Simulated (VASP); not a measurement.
Here is a VASP 6.6.1 calculation.

INCAR

```
SYSTEM = Ni3Ge
  ALGO = Normal
  EDIFF = 1E-6
  ENCUT = 520
  GGA = PE
  ISIF = 2
  ISMEAR = 0
  LASPH = .True.
  LCHARG = .False.
  LREAL = .False.
  LWAVE = .False.
  NBANDS = 30
  NELM = 100
  PREC = Accurate
  SIGMA = 0.1
```

KPOINTS

```
k-points
0
Gamma
  12 12 12
  0 0 0
```

The input POSCAR:

```
Ni3Ge
1.0
    3.5303341067      0.0000000000      0.0000000000
    0.0000000000      3.5303341067      0.0000000000
    0.0000000000      0.0000000000      3.5303341067
Ni Ge
3 1
Direct
    0.5000000000      0.0000000000      0.5000000000
    0.0000000000      0.5000000000      0.5000000000
    0.5000000000      0.5000000000      0.0000000000
    0.0000000000      0.0000000000      0.0000000000
```

Potentials or basis: VASP PAW PBE potentials, release 64 (Ni, Ge_d).

Launch:

```console
$ cat potpaw_PBE.64/Ni/POTCAR potpaw_PBE.64/Ge_d/POTCAR > POTCAR
$ mpirun -np 1 vasp_std > vasp.out
```

(1) Estimate the band gap on the k mesh.

(2) Estimate the pressure.

Answers

(1) none (metal or under the smearing width).

(2) 8.7 GPa.

Cost: the PBE single point behind this (4 atoms in its input) took 38 s on one MPI rank of Intel Xeon 6975P-C (Granite Rapids). The host was shared, so the time is rough.
